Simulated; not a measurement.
Run this with the program through its Python package and show what comes out.

Script `bagasnh.py`:
```python
# -*- coding: utf-8 -*-
'''Stop the SCF of BaGaSnH from a callback once the residual is small.'''

import dft as az

structure = (
    az.Lattice.of((4.5914, 0.0, 0.0), (-2.2957, 3.976269, 0.0), (0.0, 0.0, 5.4257))
    .atom('Ba', (1 / 3, 2 / 3, 0.0))
    .atom('Ga', (0.0, 0.0, 0.5877))
    .atom('Sn', (2 / 3, 1 / 3, 0.4594))
    .atom('H', (0.0, 0.0, 0.9092))
)

base = (
    structure.calculation()
    .basis(17 * az.Ha)
    .kpoints(6, 6, 4)
    .occupations('cold', width=100 * az.meV)
    .functional('lda')
)

token = az.CancelToken()


def watch(event):
    if event['event'] == 'scf_iter':
        row = event['data']
        print(f'iteration {row["iter"]:2d}  Harris-Foulkes {row["harris_foulkes_ev"]:.5f} eV  residual {row["dr2_ev"]:.2e} eV')
        if row['dr2_ev'] < 1e-4:
            token.cancel()


try:
    base.session().plan().execute(on_event=watch, cancel=token)
    print('finished before the stop was seen')
except az.CancelledError:
    print('stopped by the token')
```

`python bagasnh.py` gives:
```text
iteration  1  Harris-Foulkes -15383.94171 eV  residual 3.57e-02 eV
iteration  2  Harris-Foulkes -15383.92951 eV  residual 6.52e-03 eV
iteration  3  Harris-Foulkes -15383.92772 eV  residual 1.38e-04 eV
iteration  4  Harris-Foulkes -15383.92770 eV  residual 3.02e-05 eV
stopped by the token
```

Caveats:
- Total energies depend on the potentials; only differences at equal settings carry meaning. A total without «per atom» is that of the cell as typed.
- The starting cell is as deposited in a crystallographic database; the results hold for this polymorph, which needn't be the stable one.
- It ran for 5 s on 1 thread of Intel(R) Xeon(R) Platinum 8375C CPU @ 2.90GHz (Ice Lake), with other jobs on the host, peak memory 0.42 GiB.

(A comment or docstring line of the script was reworded after the run, the code is as it ran; lines on the test bed's own set-up are left out of the output.)
